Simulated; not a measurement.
HfRu: course of a relaxation

The calculation used DFT PBE, scalar-relativistic, plane waves, PAW. Run with 420 eV cutoff, 14×14×14 k-mesh, Gaussian smearing of 0.10 eV, no spin polarisation.

What was changed: uniaxial strain along c, with a, b and atoms relaxed: +2.0 %.

Spin–orbit coupling is left out, which can shift energies with elements as heavy as these.

Input:

```yaml
crystal:
  lattice:
    - [3.231931582, 0.0, 0.0]
    - [0.0, 3.231931582, 0.0]
    - [0.0, 0.0, 3.3131358931]
  atoms:
    - { symbol: Hf, position: [0.0, 0.0, 0.0] }
    - { symbol: Ru, position: [0.5, 0.5, 0.5] }
basis:
  ecutwfc: 420
kpoints:
  mp_grid: { grid: [14, 14, 14] }
hamiltonian:
  xc: pbe
scf:
  occupations: { method: gaussian, width: 0.1 }
output:
  forces: true
  stress: true
  eigenvalues: true
relax:
  adjacent_minimum: "off"
  f_tol: 0.008
  max_steps: 40
  cell: { stress_tol: 0.05, fix: [c, angles] }
```

F is the free energy. Steps run on the plane waves of an earlier cell, but the last one, and at times one on the way, on a freshly chosen basis, so a repeated geometry can differ a little in energy. The held parts of the cell keep their stress, so P needn't end at zero.

Steps:

```csv
step,F − F(1) (eV),largest force component (eV/Å),V (Å³/atom),P (GPa)
1,0.0000,0.000,17.303,-1.87
2,0.0001,0.000,17.345,-2.33
3,0.0000,0.000,17.315,-2.00
4,0.0000,0.000,17.315,-2.00
```

Relaxed structure:

```
CELL_PARAMETERS angstrom
3.23304 0.00000 0.00000
0.00000 3.23304 0.00000
0.00000 0.00000 3.31314
ATOMIC_POSITIONS crystal
Hf 0.00000 0.00000 0.00000
Ru 0.50000 0.50000 0.50000
```

It takes space group P4/mmm (No. 123, tetragonal). Conventional cell: a = 3.233 Å, b = 3.233 Å, c = 3.313 Å, α = 90.00°, β = 90.00°, γ = 90.00°. Hf (site symmetry 4/mmm) is surrounded by 8 Ru at 2.82 Å and 6 Hf at 3.23 to 3.31 Å. Ru (site symmetry 4/mmm) has 8 Hf at 2.82 Å and 6 Ru at 3.23 to 3.31 Å as nearest neighbours.

The run converged. The run took of the order of 40 core-seconds.